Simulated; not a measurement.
## ZrH$_{2}$: enthalpy against pressure

ZrH$_{2}$, I4/mmm, a = 3.535 Å, c = 4.417 Å. The structure is a COD entry; whether it is the stable form wasn't checked. The program: PBE, PAW, 420 eV, Γ-centred 16×16×16 mesh on 3 atoms, Gaussian smearing 0.10 eV; no spin polarisation. Cell and atoms are relaxed at each pressure, and no other structure is tried, so the rows at high pressure may lie past a change of phase. y is the enthalpy over the state at zero pressure; there V0 = 9.198 Å³/atom. The pressures are the targets, met within 0.01 GPa.

| P (GPa) | y (eV/atom) |
| --- | --- |
| -1.0 | -0.0576 |
| 0.0 | 0.0000 |
| 1.0 | 0.0572 |
| 4.0 | 0.2263 |
| 12.0 | ? |
| 25.0 | 1.3264 |
| 50.0 | 2.5023 |
| 90.0 | 4.1881 |

**Question.** Fit y = c1 P + c2 P² + c3 P³ to the other rows, say what c1 and c2 mean, and predict the missing value.

**Answer.** Least squares on the rows shown. y = 0.056794 P − 0.00016143 P² + 5.2715×10⁻⁷ P³. Since dH/dP = V, c1 is V0: 0.056794 eV/GPa × 160.2 = 9.098 Å³ against 9.198; c2 = −V0/(2B0) gives B0 = 176 GPa, where a Birch–Murnaghan fit to the volumes of the same runs (not shown) gives 131 GPa: a cubic over this range folds the higher terms into c2. At P = 12.0 the fit asked for gives 0.6592 eV/atom. The run gave 0.6611 eV/atom, so the fit is 0.0019 eV/atom too low, 0.045 % of the span of the series, against an rms of 0.0008 eV/atom on the fitted rows. With a term in P⁴ added, a fit to the same known rows predicts 0.6613 eV/atom, so most of the miss is curvature that the known rows already hold.

The mesh isn't the same in all rows (16×16×16, 18×18×18).

Run times: 8 of the runs behind this (inputs of 3 atoms) took 25 to 69 s of wall time each (median 33 s), on one thread (processor not recorded). Among them: PBE cell relaxation, 25 s. The program was a development build.
